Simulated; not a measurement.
**TiGa3: computed properties**

All numbers below come from DFT r2SCAN, scalar-relativistic, plane waves, PAW.

Settings: cutoff 500 eV, Γ-centred mesh 16×16×16 on the computed 4-atom cell, Gaussian smearing of 0.10 eV; no spin polarisation.

The structure is relaxed at this level of theory with its symmetry kept. Whether it is the stable form of this composition wasn't checked.

Symmetry: I4/mmm, No. 139, tetragonal system. Conventional cell: a = 3.761 Å, b = 3.761 Å, c = 8.732 Å, α = 90.00°, β = 90.00°, γ = 90.00°. Around Ti (site symmetry 4/mmm) lie 12 Ga at 2.66 to 2.88 Å. Ga (site symmetry 4/mmm) is surrounded by 4 Ti at 2.66 Å and 8 Ga at 2.88 Å. Ga (site symmetry -4m2) is surrounded by 8 Ga at 2.66 to 2.88 Å and 4 Ti at 2.88 Å.

| Property | Result |
| --- | --- |
| Volume per atom | 104.2 bohr³ |
| Formation energy from the elements' standard states (uncorrected) | -0.402 eV/atom |
| Generalised Kohn–Sham band gap | none (metal) |
| Density of states at the Fermi level | 1.30 states/eV per cell |
| Löwdin character within 0.5 eV of the Fermi level | Ti 3d 69 %, Ga 4p 26 % |
| Bader charges (e) | Ti (1 in the cell) 1.19, Ga (1 in the cell) -0.47, Ga (2 in the cell) -0.36 |

Cost: 1 run of about 6.3 core-minutes, on Arm Neoverse V2 (shared hosts).